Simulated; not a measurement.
All numbers below come from DFT PBE, scalar-relativistic, plane waves, PAW. All cells share a 420 eV cutoff and Γ-centred k meshes spaced at most 0.3 Å⁻¹ (0.19 for metals, 2π included).

Temperature and zero-point effects are left out. Larger cells and other orderings weren't all tried, so the list isn't exhaustive. The k mesh leaves about 4 meV/atom of noise in metals. Spin–orbit coupling is left out. No run is spin-polarised.

19 distinct structures were compared, and 4 of them are shown here.

(1) Which of these relaxed structures of Ta is the lowest in energy?
A. Space group P6/mmm (No. 191), hexagonal, a = 4.864 Å, c = 2.728 Å. Ta on Wyckoff site a (1 atom of the primitive cell) has 2 Ta at 2.73 Å and 12 Ta at 3.12 Å; Ta on Wyckoff site d (2 atoms of the primitive cell) has 5 Ta at 2.73–2.81 Å and 6 Ta at 3.12 Å.
B. Space group Im-3m (No. 229), cubic, a = 3.319 Å. Ta is coordinated by 8 Ta at 2.87 Å and 6 Ta at 3.32 Å.
C. Space group R-3m (No. 166), trigonal, a = 2.912 Å, c = 22.997 Å. Ta on Wyckoff site a (1 atom of the primitive cell) is coordinated by 12 Ta at 2.91–3.06 Å; Ta on Wyckoff site c (2 atoms of the primitive cell) has 12 Ta at 2.91–3.06 Å.
D. Space group Pm-3n (No. 223), cubic, a = 5.312 Å. Ta on Wyckoff site a (2 atoms of the primitive cell) is coordinated by 12 Ta at 2.97 Å; Ta on Wyckoff site c (6 atoms of the primitive cell) is coordinated by 2 Ta at 2.66 Å, 4 Ta at 2.97 Å and 8 Ta at 3.25 Å.

Answers

(1) B. The Im-3m (No. 229) one; the nearest of the others lies 29 meV/atom higher.

Timing: 39 of the runs behind this (PBE cell relaxation) took 3 s to 6.6 min of wall time each (median 46 s), on 1 to 4 threads of various Arm Neoverse and Intel Xeon processors (where recorded). Some hosts were shared, so the times are rough. The program was a development build.
